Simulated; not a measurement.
CaCd2As2: what symmetry allows forces and stress to be

```yaml
crystal:
  lattice:
    - [4.39100, 0.00000, 0.00000]
    - [-2.19550, 3.80272, 0.00000]
    - [0.00000, 0.00000, 7.18400]
  atoms:
    - { symbol: Ca, position: [0.00000, 0.00000, 0.00000] }
    - { symbol: Cd, position: [0.33333, 0.66667, 0.63310] }
    - { symbol: Cd, position: [0.66667, 0.33333, 0.38778] }
    - { symbol: As, position: [0.33333, 0.66667, 0.23820] }
    - { symbol: As, position: [0.66667, 0.33333, 0.76180] }
```

These are results of an electronic-structure code, DFT PBE, scalar-relativistic, plane waves, PAW, not measurements.

Plane waves to 420 eV, a k mesh through Γ of 9×9×6 on the computed 5-atom cell and Gaussian smearing (0.05 eV); no spin polarisation.

This distorted cell has space group P3m1, with 6 operations.

Problem. Without a calculation: in which directions can each atom feel a force?

Solution. A force must be left unchanged by every operation that keeps its atom in place, so it lies in the space that those operations leave fixed. Atoms that the group maps onto each other feel forces of one size.
```
atom site symmetry operations at the site equivalent to atom allowed force (Cartesian)
 Ca1            3m.                       6                   1   along (0.00, 0.00, 1.00)
 Cd2            3m.                       6                   2   along (0.00, 0.00, 1.00)
 Cd3            3m.                       6                   3   along (0.00, 0.00, 1.00)
 As4            3m.                       6                   4   along (0.00, 0.00, 1.00)
 As5            3m.                       6                   5   along (0.00, 0.00, 1.00)
```

That leaves 5 independent force components of 15, tied by 1 condition that the forces sum to zero, so 4 remain. A relaxation in this cell that keeps the symmetry moves the atoms in these directions alone.

Problem. And the stress tensor?

Solution. It must be invariant under the point group, which leaves 2 independent components: yz, xz, xy vanish; xx = yy.

Problem. Do the computed values obey this?

Solution. Yes. Forces (eV/Å):
```
Ca1  0.000  0.000  0.253
Cd2  0.000  0.000  0.040
Cd3  0.000  0.000 -0.828
As4  0.000  0.000 -0.079
As5  0.000  0.000  0.615
```

Stress (GPa, compression positive, xx yy zz yz xz xy): 1.98 1.98 2.68 0.00 0.00 0.00. The program imposes the same operations on density, forces and stress, so this confirms the analysis and is no independent test of the calculation.

The PBE single point behind this (5 atoms in its input) took 56 s of wall time on one thread (processor not recorded). The program was a development build.
